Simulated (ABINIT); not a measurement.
Runs of ABINIT 10.8.3 (patched build) on TaF3. Symmetry: Pm-3m, No. 221, cubic system. The conventional cell has a = 3.901 Å, b = 3.901 Å, c = 3.901 Å, α = 90.00°, β = 90.00°, γ = 90.00°. Ta (site symmetry m-3m) has 6 F at 1.95 Å as nearest neighbours. F (site symmetry 4/mmm) has 2 Ta at 1.95 Å as nearest neighbours. 

| task | level | potentials or basis | spin | cutoff (eV) | fine-grid cutoff | gap on the mesh (eV) | pressure (GPa) |
| --- | --- | --- | --- | --- | --- | --- | --- |
| single point | PBE | SPMS NC PBE v1.0 | off | 952 | - | none | - |
| single point | PBE | PseudoDojo NC SR PBE v0.4.1 standard | off | 1143 | - | none | (a) |
| single point | PBEsol | PseudoDojo NC SR PBEsol v0.4 stringent | off | 1687 | - | none | 19.3 |
| positron lifetime | PBEsol | JTH PAW PBE v2.0 | off | 517 | 1034.03 eV | none | - |
| single point | PBE | JTH PAW PBE v2.0 | SOC, no magnetisation | 517 | 1034.03 eV | none | - |

Alike in all rows: cell as given; k mesh 5 × 5 × 5; smearing fermi-dirac 0.05 eV.

Estimate the missing entries.

(a) 24.7.

Caveats: so large a pressure means that the cell lies far from this level's equilibrium, or that cutoff or potentials fall short (some runs); the atomic spheres overlap (some runs); the PAW basis is incomplete for the positron (some runs); the PAW data sets were made with another functional, which shifts forces and pressure a little (some runs).

A k mesh can miss the band edges, and rows without SOC leave out spin-orbit coupling on Ta.

A gap of «none» marks a metal or a gap under the smearing width.

The runs don't all hold the same shells in valence.

Run times: 5 timed runs behind this (inputs of 4 atoms) took 18 s to 2.8 min of wall time each (median 63 s), on one thread of Arm Neoverse V2 or Intel Xeon Platinum 8375C (Ice Lake). Of these: PBE single point (2 runs), 24 to 63 s each; PBE single point with spin-orbit coupling, 2.1 min; PBEsol single point, 2.8 min. Launch command: `abinit run.abi > log 2>&1`. Each time covers all that its run computed. The hosts were shared, so the times are rough.
